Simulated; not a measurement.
# Fe3Ge: the effect of fixed moment

The system is Fe3Ge.

```
Ge Fe
1.0
     3.66050    0.00000    0.00000
     0.00000    3.66050    0.00000
     0.00000    0.00000    3.66050
Ge Fe
1 3
Direct
  0.00000 0.00000 0.00000
  0.50000 0.00000 0.50000
  0.50000 0.50000 0.00000
  0.00000 0.50000 0.50000
```

The cell comes from a database or a generator and needn't be the stable form of this composition.

Alike in all runs:

```yaml
Program: an electronic-structure code
Task: single point
Functional: PBEsol
Potentials_or_basis: built-in PAW
Cutoff: "420 eV (not typed: the program's choice for these potentials)"
k_mesh: 6 × 6 × 6
Occupations: fermi-dirac, width 0.05 eV
```

```tsv
fixed moment	spin	starting moments	energy over the lowest run (meV/atom)	pressure (GPa)
0	collinear spin, program default start	-	327.8	-24.6
2.2	collinear spin, ferromagnetic start	[0.0, 0.7333333333, 0.7333333333, 0.7333333333] μB	250.1	-22.8
4.5	collinear spin, ferromagnetic start	[0.0, 1.5, 1.5, 1.5] μB	?	?
6.8	collinear spin, ferromagnetic start	[0.0, 2.2666666667, 2.2666666667, 2.2666666667] μB	0.0	-9.7
9	collinear spin, ferromagnetic start	[0.0, 3.0, 3.0, 3.0] μB	219.8	5.1
11.2	collinear spin, ferromagnetic start	[0.0, 3.7333333333, 3.7333333333, 3.7333333333] μB	975.6	25.9
13.5	collinear spin, ferromagnetic start	[0.0, 4.5, 4.5, 4.5] μB	2471.3	55.9
18	collinear spin, ferromagnetic start	[0.0, 6.0, 6.0, 6.0] μB	7009.6	122.8
```

Problem. What does the run with fixed moment 4.5 give?

Solution. Energy over the lowest run 89.4 meV/atom; pressure -18.3 GPa.

Worked out: A parabola through the other rows of the energy over the lowest run, of slope -43.4 meV/atom per unit of fixed moment there, gives -419.5 meV/atom, against the run's 89.4. A parabola through the other rows of the pressure, of slope 3.32 GPa per unit of fixed moment there, gives -19.7 GPa, against the run's -18.3.

Caveats: the total moment is fixed, so each spin has its own Fermi level; the PAW data sets come from PBE, with cores solved anew for the run's functional, which leaves a small shift of forces and pressure; the thresholds are loose for stress; the pressure on the cell as given is tens of GPa (some runs).

Run times: 8 timed runs behind this (PBEsol single point; inputs of 4 atoms) took 1.7 to 4.3 s of wall time each (median 3.3 s), on 2 threads of Arm Neoverse V2. Launch command: `dft run input.yaml --threads 2 --pin off --max-ram 5632MiB --backend cpu --events-out ev --progress --plain --runs-dir out`. The hosts were shared, and the program was a development build.
